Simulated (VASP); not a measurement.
# SnTe3: single point with PBEsol

The system is SnTe3.

```
Te Sn
1.0
     0.00000    3.86122    3.86122
     3.86122    0.00000    3.86122
     3.86122    3.86122    0.00000
Te Sn
3 1
Direct
  0.50080 0.50963 0.48816
  0.75328 0.74682 0.74937
  0.24050 0.25636 0.25588
  0.99971 0.00010 0.99934
```

The cell comes from a database or a generator and needn't be the stable form of this composition.

The cell isn't the ideal one: atoms moved at random, drawn with an rms of 0.05 Å.

- Program: VASP 6.6.1
- Task: single point
- Functional: PBEsol
- Potentials or basis: VASP PAW PBE potentials, release 64 (Te, Sn_d)
- Cutoff: 520 eV
- k mesh: 6 × 6 × 6
- Occupations: fermi-dirac, width 0.05 eV
- Spin: no spin polarisation
- Ladder: free
- Further INCAR settings: ALGO = Normal; EDIFF = 1e-07; NBANDS = 24

```json
{
  "Pressure": "-2.8 GPa",
  "Largest force": "0.088 eV/Å",
  "Band gap on the k mesh": "none (metal or under the smearing width)"
}
```

Forces in eV/Å, atoms in the order of the input:
```
Te  -0.041 -0.027  0.036
Te   0.063  0.029 -0.055
Te  -0.002  0.050 -0.039
Sn  -0.019 -0.053  0.058
```

Stress tensor (GPa, compression positive):
```
-2.76  0.03  0.13
 0.03 -2.81 -0.30
 0.13 -0.30 -2.82
```

Levels at points of the mesh, in eV from the Fermi level:
| k point | band 13 | band 14 | band 15 | band 16 | band 17 | band 18 | band 19 | band 20 |
| --- | --- | --- | --- | --- | --- | --- | --- | --- |
| (0.00, 0.00, 0.00) | -3.27 | -3.15 | -3.08 | -1.95 | -1.84 | -1.70 | 3.04 | 3.05 |
| (0.50, 0.00, 0.00) | -3.33 | -2.07 | -1.91 | 0.32 | 0.36 | 1.27 | 1.80 | 1.90 |
| (0.00, 0.50, 0.00) | -3.37 | -1.98 | -1.93 | 0.41 | 0.48 | 1.27 | 1.74 | 1.86 |
| (0.00, 0.00, 0.50) | -3.35 | -2.02 | -1.91 | 0.39 | 0.47 | 1.30 | 1.73 | 1.86 |
| (0.50, 0.50, 0.50) | -3.31 | -2.03 | -1.92 | 0.35 | 0.42 | 1.27 | 1.75 | 1.90 |
| (0.50, 0.50, 0.00) | -0.95 | -0.57 | -0.56 | 0.02 | 0.19 | 0.25 | 2.11 | 3.27 |
| (0.00, 0.50, 0.50) | -0.95 | -0.58 | -0.55 | 0.06 | 0.16 | 0.24 | 2.11 | 3.25 |
| (0.50, 0.00, 0.50) | -0.95 | -0.57 | -0.56 | 0.02 | 0.19 | 0.24 | 2.11 | 3.27 |

Run time: 5.4 min on 1 thread of Intel(R) Xeon(R) Platinum 8488C (Sapphire Rapids), on a shared host, peak memory 0.45 GiB.

Caveat: the PAW data sets were made with another functional, which shifts forces and pressure a little. The run has no spin-orbit coupling, so splittings on Te are missing.
